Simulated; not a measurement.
Crystal: NiSe (Sederholmite).

```
Se Ni
1.0
     3.66130    0.00000    0.00000
    -1.83065    3.17078    0.00000
     0.00000    0.00000    5.35620
Se Ni
2 2
Cartesian
  1.8307 1.0569 4.0171
  0.0000 2.1139 1.3391
  0.0000 0.0000 2.6781
  0.0000 0.0000 0.0000
```

```yaml
Program: an electronic-structure code
Task: relaxation of cell and atoms
Functional: LDA
Potentials_or_basis: built-in PAW
Cutoff: "420 eV (not typed: the program's choice for these potentials)"
k_mesh: 8 × 8 × 5
Occupations: fermi-dirac, width 0.05 eV
Spin: collinear spin, ferromagnetic start
Starting_moments: "[0.0, 0.0, 1.0, 1.0] μB"
```

At the start: volume 15.55 Å³/atom.

Task: Where does the relaxation end?

Result: It ends after 5 steps and the volume is 14.32 Å³/atom (-7.9 %); space group P6_3/mmc (No. 194, to 0.05 Å); moment 0.00 μB per cell.

Step by step:
```csv
step,energy change (eV),largest force (eV/Å),volume (Å³)
1,0.0000,0.0000,62.18
2,-0.1796,0.0000,58.13
3,-0.1903,0.0000,57.04
4,-0.1908,0.0000,57.29
5,-0.1891,0.0000,57.29
```

Final structure:
```cif
data_structure
_symmetry_space_group_name_H-M 'P 1'
_symmetry_Int_Tables_number 1
_cell_length_a 3.6174
_cell_length_b 3.6174
_cell_length_c 5.0551
_cell_angle_alpha 90.000
_cell_angle_beta 90.000
_cell_angle_gamma 120.000
_cell_volume 57.29
loop_
_atom_site_label
_atom_site_type_symbol
_atom_site_fract_x
_atom_site_fract_y
_atom_site_fract_z
_atom_site_occupancy
Se1 Se 0.66667 0.33333 0.75000 1
Se2 Se 0.33333 0.66667 0.25000 1
Ni1 Ni 0.00000 0.00000 0.50000 1
Ni2 Ni 0.00000 0.00000 0.00000 1
```

Caveat: the plane-wave basis is chosen anew once the cell has moved, so the energies of steps on either side of that aren't comparable; the PAW data sets come from PBE, with cores solved anew for the run's functional, which leaves a small shift of forces and pressure; the starting moments weren't kept.

The LDA cell relaxation behind this (4 atoms in its input) needed 22 s on 2 threads of Intel Xeon Platinum 8488C (Sapphire Rapids), with a peak memory of 0.5 GiB. Launch command: `dft run input.yaml --threads 2 --pin off --max-ram 5632MiB --backend cpu --events-out ev --progress --plain --runs-dir out`. The host was shared, and the program was a development build.
